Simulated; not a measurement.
WO3: what a change does to the field gradients

Base: an entry of the Crystallography Open Database (COD), ions relaxed with PBE at fixed cell.

```yaml
crystal:
  lattice:
    - [5.28850, 0.00000, 0.00000]
    - [0.00000, 5.28850, 0.00000]
    - [0.00000, 0.00000, 7.86260]
  atoms:
    - { symbol: W, position: [0.50000, 0.00000, 0.28185] }
    - { symbol: W, position: [0.00000, 0.50000, 0.21815] }
    - { symbol: W, position: [0.00000, 0.50000, 0.71815] }
    - { symbol: W, position: [0.50000, 0.00000, 0.78185] }
    - { symbol: O, position: [0.21166, 0.78834, 0.25000] }
    - { symbol: O, position: [0.71166, 0.71166, 0.25000] }
    - { symbol: O, position: [0.78834, 0.21166, 0.25000] }
    - { symbol: O, position: [0.28834, 0.28834, 0.25000] }
    - { symbol: O, position: [0.28834, 0.71166, 0.75000] }
    - { symbol: O, position: [0.78834, 0.78834, 0.75000] }
    - { symbol: O, position: [0.71166, 0.28834, 0.75000] }
    - { symbol: O, position: [0.21166, 0.21166, 0.75000] }
    - { symbol: O, position: [0.50000, 0.00000, 0.00559] }
    - { symbol: O, position: [0.00000, 0.50000, 0.49441] }
    - { symbol: O, position: [0.00000, 0.50000, 0.99441] }
    - { symbol: O, position: [0.50000, 0.00000, 0.50559] }
```

Atoms are numbered from 1 in the order listed; like atoms form one site, named after its first atom.

Method: Kohn–Sham DFT, PBE, plane waves and PAW, scalar-relativistic, 420 eV cutoff, Γ-centred 5×5×3 k-points, Fermi–Dirac smearing 0.02 eV.

(1) Variant: z compressed by 2 %, ions relaxed. What happens to the gradients (10²¹ V/m²)?

Results:

(1) 

| site | atoms | V_zz base | η base | V_zz variant | η variant |
| --- | --- | --- | --- | --- | --- |
| W | 1, 2, 3, 4 | 15.06 | 0.00 | 5.61 | 0.00 |
| O5 | 5, 6, 7, 8, 9, … | 4.62 | 0.43 | 4.29 | 0.45 |
| O13 | 13, 14, 15, 16 | 1.78 | 0.00 | 1.73 | 0.00 |

The largest change of V_zz is on W, from 15.06 to 5.61. In per cent, |V_zz| changes by -63 on W, -7 to -3 on O (all sites that start above 0.5).

Without spin–orbit coupling the gradients at and beside W can be off by some per cent, at some sites by more.

Time and hardware: of two timed runs behind this (inputs of 16 atoms), the shorter took 21 s of wall time and the longer 32 s, on 4 threads of Intel Xeon Platinum 8259CL (Skylake/Cascade Lake). Launch command: `dft run input.yaml --threads 4 --pin off --max-ram 8192MiB --backend cpu --events-out ev --progress --plain --runs-dir out`. The hosts were shared with other jobs. The program was a development build.
